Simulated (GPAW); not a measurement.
# SiO2 (P3_121) in GPAW: further runs

Runs on SiO2. Level: LDA. Tasks: band structure, equation of state.

All numbers are computed with GPAW 26.7.0; they aren't measurements. Logs are shortened: lines on timing, memory, paths and dates and some standing lists are left out, and cuts for length are marked. The log counts tension as positive stress, the text compression.

### Step 1. The crystal as given

The structure is trigonal, space group P3_121 (No. 152). Conventional cell: a = 4.915 Å, b = 4.915 Å, c = 5.431 Å, α = 90.00°, β = 90.00°, γ = 120.00°. Around Si (site symmetry 2) lie 4 O at 1.61 to 1.62 Å. O (site symmetry 1) has 2 Si at 1.61 to 1.62 Å as nearest neighbours.

The cell comes from a database or a generator and needn't be the stable form of this composition.

### Step 2. Band structure, LDA

The input, run.py:

```python
from ase import Atoms
from ase.dft.bandgap import bandgap
from ase.io import write
from ase.units import GPa
from gpaw import GPAW, PW

atoms = Atoms(['Si', 'Si', 'Si', 'O', 'O', 'O', 'O', 'O', 'O'],
              cell=[[4.9149661767, 0.0, 0.0],
                    [-2.4574830884, 4.2564855678, 0.0],
                    [0.0, 0.0, 5.43130114]],
              scaled_positions=[[0.46891141, 0.0, 0.3333333333],
                                [0.0, 0.46891141, 0.6666666667],
                                [0.53108859, 0.53108859, 0.0],
                                [0.85582882, 0.58660571, 0.8817756867],
                                [0.73077689, 0.14417118, 0.5484423533],
                                [0.41339429, 0.26922311, 0.21510902],
                                [0.14417118, 0.73077689, 0.4515576467],
                                [0.58660571, 0.85582882, 0.1182243133],
                                [0.26922311, 0.41339429, 0.78489098]],
              pbc=True)

calc = GPAW(mode=PW(800),
            xc='LDA',
            kpts={'size': (4, 4, 4), 'gamma': True},
            occupations={'name': 'fermi-dirac', 'width': 0.05},
            nbands=43,
            convergence={'density': 1e-05, 'energy': 1e-05},
            maxiter=150,
            txt='gpaw.txt')
atoms.calc = calc
energy = atoms.get_potential_energy()
forces = atoms.get_forces()
stress = atoms.get_stress()
calc.write('gs.gpw')
write('result.traj', atoms)
print(f'Energy: {energy:.6f} eV')
print('Forces (eV/A):')
print(forces.round(4))
print('Stress (GPa):', (stress / GPa).round(3))
print('Fermi level:', round(calc.get_fermi_level(), 4), 'eV')
print(f'Gap: {bandgap(calc)[0]:.4f} eV, direct: {bandgap(calc, direct=True)[0]:.4f} eV')

path = atoms.cell.bandpath('GMKGALHA,LM,KH', npoints=80, eps=1e-4)
bs_calc = calc.fixed_density(kpts=path, symmetry='off', nbands=66,
                             convergence={'bands': 'CBM+6.0', 'eigenstates': 1e-6}, txt='bands.txt')
bs = bs_calc.band_structure()
bs.write('bs.json')
print(f'Gap on the path: {bandgap(bs_calc)[0]:.4f} eV')
```

Potentials or basis: the program's PAW data sets (release 1.2.1) made for this functional, pw.

Started as:

```bash
$ OMP_NUM_THREADS=1 python run.py
```

gpaw.txt:

```text
__  _  _
 | _ |_)|_||  |
 |__||  | ||/\| - 26.7.0

Input parameters:
  mode=PW(ecut=800.0),
  convergence={'density': 1e-05, 'energy': 1e-05},
  kpts=MonkhorstPack(size=(4, 4, 4), gamma=True),
  maxiter=150,
  nbands=43,
  occupations=Occupations(name='fermi-dirac', width=0.05),
  xc=XC(name='LDA')

Diagonalizing LCAO Hamiltonian
Converting LCAO to pw mode

                   O
         Si O
          O
                   O
               O
              O Si
               Si

Atoms  # Å, Bohr magnetons
|   | symbol |         x |        y |        z |    initial magnetic moments |
|---|--------|-----------|----------|----------|-----------------------------|
| 0 |     Si |  2.304684 | 0.000000 | 1.810434 | ( 0.0000,  0.0000,  0.0000) |
| 1 |     Si | -1.152342 | 1.995915 | 3.620867 | ( 0.0000,  0.0000,  0.0000) |
| 2 |     Si |  1.305141 | 2.260571 | 0.000000 | ( 0.0000,  0.0000,  0.0000) |
| 3 |      O |  2.764796 | 2.496879 | 4.789189 | ( 0.0000,  0.0000,  0.0000) |
| 4 |      O |  3.237445 | 0.613663 | 2.978756 | ( 0.0000,  0.0000,  0.0000) |
| 5 |      O |  1.370208 | 1.145944 | 1.168322 | ( 0.0000,  0.0000,  0.0000) |
| 6 |      O | -1.087275 | 3.110541 | 2.452546 | ( 0.0000,  0.0000,  0.0000) |
| 7 |      O |  0.779962 | 3.642823 | 0.642112 | ( 0.0000,  0.0000,  0.0000) |
| 8 |      O |  0.307313 | 1.759607 | 4.262979 | ( 0.0000,  0.0000,  0.0000) |

Unit cell  # Å
| periodic |         x |        y |        z |  lengths |     angles |
|----------|-----------|----------|----------|----------|------------|
|      yes |  4.914966 | 0.000000 | 0.000000 | 4.914966 |  90.000000 |
|      yes | -2.457483 | 4.256486 | 0.000000 | 4.914966 |  90.000000 |
|      yes |  0.000000 | 0.000000 | 5.431301 | 5.431301 | 120.000000 |

Number of symmetries: 2
Symmetry operations  # r_c * U_cc + t_c -> r_c
|   | kind |            matrix            |
|---|------|------------------------------|
| 0 |  E   |  1, 0, 0,  0, 1, 0,  0, 0, 1 |
| 1 |  C2  |  0, 1, 0,  1, 0, 0,  0, 0,-1 |

BZ-sampling:
  Number of BZ points: 64
  Number of IBZ points: 24

  Monkhorst-Pack size: [4, 4, 4]
  Monkhorst-Pack shift: [0.125, 0.125, 0.125]

K-points  # in reciprocal-cell coordinates
|     |                                coordinates |     weight |
|-----|--------------------------------------------|------------|
|   0 | (  0.00000000,   0.00000000,   0.00000000) | 0.01562500 |
|   1 | (  0.00000000,   0.00000000,   0.25000000) | 0.03125000 |
|   2 | (  0.00000000,   0.00000000,   0.50000000) | 0.01562500 |
|   3 | (  0.25000000,  -0.25000000,  -0.25000000) | 0.03125000 |
|   4 | (  0.25000000,  -0.25000000,   0.00000000) | 0.03125000 |
|   5 | (  0.25000000,  -0.25000000,   0.25000000) | 0.03125000 |
|   6 | (  0.25000000,  -0.25000000,   0.50000000) | 0.03125000 |
|   7 | (  0.25000000,   0.00000000,  -0.25000000) | 0.06250000 |
|   8 | (  0.25000000,   0.00000000,   0.00000000) | 0.06250000 |
|   9 | (  0.25000000,   0.00000000,   0.25000000) | 0.06250000 |
| ... |                                            |            |
|  23 | (  0.50000000,   0.50000000,   0.50000000) | 0.01562500 |

Plane wave coefficients: 5875
Cutoff: 800.0 eV

Spin-components: 1 (collinear spins)
Bands:           43
Projectors:      45
Spin-degeneracy: 2
Datatype:        complex128

Parallelization:
  kpt:    1
  domain: 1
  band:   1

Density:
  Valence electrons: 48.0
  Components: 1
  Grid points: [35 35 36]
  Charge: 0.0  # |e|

Potential:
  Grid points: [35 35 36]

species:
  Si:
    name:    Silicon
    Z:       14.0
    valence: 4
    core:    10
    charge:  0.0  # [|e|]
    compensation charges:
      type: gauss
      rc: 0.33  # [Å]
      lmax: 2
    cutoffs:
      filter: 1.86  # [Å]
      core: 2.06  # [Å]
    projectors
    | kind |    occ | energy [eV] | rcut [Å] |
    |------|--------|-------------|----------|
    |   3s |  2.000 |     -10.878 |    1.058 |
    |   3p |  2.000 |      -4.162 |    1.058 |
    |    s |        |      16.334 |    1.058 |
    |    p |        |      23.049 |    1.058 |
    |    d |        |       0.000 |    1.058 |

    Using partial waves for Si as LCAO basis

  O:
    name:    Oxygen
    Z:       8.0
    valence: 6
    core:    2
    charge:  0.0  # [|e|]
    compensation charges:
      type: gauss
      rc: 0.21  # [Å]
      lmax: 2
    cutoffs:
      filter: 1.17  # [Å]
      core: 0.83  # [Å]
    projectors
    | kind |    occ | energy [eV] | rcut [Å] |
    |------|--------|-------------|----------|
    |   2s |  2.000 |     -23.752 |    0.688 |
    |   2p |  4.000 |      -9.195 |    0.598 |
    |    s |        |       3.459 |    0.688 |
    |    p |        |      18.016 |    0.598 |
    |    d |        |       0.000 |    0.619 |

    Using partial waves for O as LCAO basis

Reference energy: -35743.587959  # eV

eigensolver:
  PPCG
  Converge bands: occupied
  niter=2

density mixing:
  MSR1-Mixer
  Pratt-step length: 0.05
  Maximum mixing coefficient: 0.75
  Old densities: 10
  SVD Regularization: 0.005
  Good broyden scale: 1.0
  Trust region scale: 1.0
  Backstep threshold: 4.0
  History deletion threshold: 6.0
  Fourier metric: weight=20.0, sigma=0.015

occupation numbers:
  Fermi-Dirac:
    width: 0.0500  # eV

poisson solver:
  ecut: 6400.0  # eV

xc functional:
  name: None

convergence criteria:
- Maximum integral of absolute [dens]ity change: 1e-05 electrons / valence electron
- Maximum [total energy] change in last 3 cyles: 1e-05 eV / valence electron
- Maximum integral of absolute [eigenst]ate change: 4e-08 eV^2 / valence electron
maximum number of iterations: 150

SCF iterations
|iter     | |      energy | eigst |  dens |
|---------|-|-------------|-------|-------|
|iter:   1| |  -86.973846 | +0.64 |       |
|iter:   2| |  -85.176242 | -1.39 | -0.69 |
|iter:   3| |  -78.632294 | -0.70 | -0.74 |
|iter:   4| |  -78.647442 | -2.84 | -1.39 |
|iter:   5| |  -78.659516 | -3.57 | -1.70 |
|iter:   6| |  -78.659696 | -5.13 | -2.86 |
|iter:   7| |  -78.659701c| -5.73 | -3.33 |
|iter:   8| |  -78.659698c| -6.54 | -3.68 |
|iter:   9| |  -78.659698c| -8.20c| -4.43 |
|iter:  10| |  -78.659698c| -8.81c| -5.25c|

Converged in 10 steps
Energy contributions relative to reference atoms: (reference = -35743.587959)

Energy contributions:
  Kinetic:          89.443455
  Coulomb:         -83.687552
  Zero:              1.171581
  External:          0.000000
  Xc:              -85.587182
  Entropy:          -0.000000
  Spinorbit:         0.000000
  ----------------------------
  Free energy:     -78.659698
  Extrapolated:    -78.659698

dipole moment: (-5.244732, -9.084141, -11.591413)  # |e|*Ang

Fermi level: 2.386
Eigenvalues  # (at kpt = [0.000, 0.000, 0.000])
| band index |      eig [eV] | occ [0-2] |
|------------|---------------|-----------|
|          0 |       -18.130 |     2.000 |
|        ... |               |           |
|         16 |        -0.474 |     2.000 |
|         17 |        -0.474 |     2.000 |
|         18 |        -0.445 |     2.000 |
|         19 |         0.000 |     2.000 |
|         20 |         0.000 |     2.000 |
|         21 |         0.323 |     2.000 |
[... 8 lines left out ...]
|         30 |        12.396 |     0.000 |
|         31 |        12.915 |     0.000 |
|        ... |               |           |
|         42 |        17.290 |     0.000 |

Gap: 5.776 eV
Transition (v -> c):
  (s=0, k=18, n=23, [0.50, 0.25, 0.00]) -> (s=0, k=0, n=24, [0.00, 0.00, 0.00])
Direct/indirect transitions are different
Direct gap: 6.069 eV
Transition at: (s=0, k=0, n=23, [0.00, 0.00, 0.00])

Forces  # eV/Ang
|        x |        y |        z |
|----------|----------|----------|
|  0.01510 | -0.00002 | -0.00002 |  # Si   0
| -0.00756 |  0.01307 |  0.00002 |  # Si   1
| -0.00754 | -0.01305 |  0.00000 |  # Si   2
|  0.08620 |  0.15971 |  0.11166 |  # O    3
|  0.09522 | -0.15453 |  0.11166 |  # O    4
| -0.18141 | -0.00518 |  0.11161 |  # O    5
| -0.18144 |  0.00520 | -0.11166 |  # O    6
|  0.09521 |  0.15450 | -0.11166 |  # O    7
|  0.08622 | -0.15970 | -0.11161 |  # O    8

Stress tensor  # eV/Ang^3
|         x |         y |         z |
|-----------|-----------|-----------|
| -0.011796 | -0.000000 | -0.000000 |
| -0.000000 | -0.011796 |  0.000000 |
| -0.000000 |  0.000000 | -0.010290 |

# Writing to gs.gpw (mode='')
```

It took 8.2 min on 1 thread of Arm Neoverse V1, shared host; peak memory 1 GiB.

What came out:

```yaml
Free_energy: -78.6597 eV
Pressure: 1.8 GPa
Largest_force: 0.213 eV/Å
Band_gap_on_the_k_mesh: 5.78 eV, indirect (least direct gap 6.07 eV)
Band_gap_along_the_path: 5.75 eV, indirect (least direct gap 6.05 eV)
```

Forces in eV/Å, atoms in the order of the input:
```
Si   0.015  0.000  0.000
Si  -0.008  0.013  0.000
Si  -0.008 -0.013  0.000
O    0.086  0.160  0.112
O    0.095 -0.155  0.112
O   -0.181 -0.005  0.112
O   -0.181  0.005 -0.112
O    0.095  0.155 -0.112
O    0.086 -0.160 -0.112
```

Levels at the corners of the path, in eV from the valence-band top:
| point | band 20 | band 21 | band 22 | band 23 | band 24 | band 25 | band 26 | band 27 | band 28 | band 29 |
| --- | --- | --- | --- | --- | --- | --- | --- | --- | --- | --- |
| Γ | -1.03 | -1.03 | -0.70 | -0.32 | -0.32 | 5.75 | 8.98 | 8.98 | 9.47 | 9.47 |
| M | -1.12 | -1.04 | -0.79 | -0.28 | -0.04 | 8.02 | 8.72 | 9.39 | 9.40 | 10.20 |
| K | -1.23 | -1.23 | -0.44 | -0.44 | 0.00 | 8.66 | 8.66 | 9.12 | 10.11 | 10.20 |
| Γ | -1.03 | -1.03 | -0.70 | -0.32 | -0.32 | 5.75 | 8.98 | 8.98 | 9.47 | 9.47 |
| A | -1.55 | -1.23 | -0.22 | -0.22 | -0.09 | 7.69 | 7.69 | 8.67 | 9.42 | 9.42 |
| L | -1.17 | -0.90 | -0.86 | -0.61 | -0.18 | 8.73 | 9.16 | 9.32 | 9.46 | 9.86 |
| H | -0.95 | -0.95 | -0.77 | -0.59 | -0.59 | 8.84 | 9.46 | 9.46 | 9.80 | 9.80 |
| A | -1.55 | -1.23 | -0.22 | -0.22 | -0.09 | 7.69 | 7.69 | 8.67 | 9.42 | 9.42 |
| L | -1.17 | -0.90 | -0.86 | -0.61 | -0.18 | 8.73 | 9.16 | 9.32 | 9.46 | 9.86 |
| M | -1.12 | -1.04 | -0.79 | -0.28 | -0.04 | 8.02 | 8.72 | 9.39 | 9.40 | 10.20 |
| K | -1.23 | -1.23 | -0.44 | -0.44 | 0.00 | 8.66 | 8.66 | 9.12 | 10.11 | 10.20 |
| H | -0.95 | -0.95 | -0.77 | -0.59 | -0.59 | 8.84 | 9.46 | 9.46 | 9.80 | 9.80 |

As with any semilocal functional, this LDA gap is likely too small.

[end of part 1 of 2]
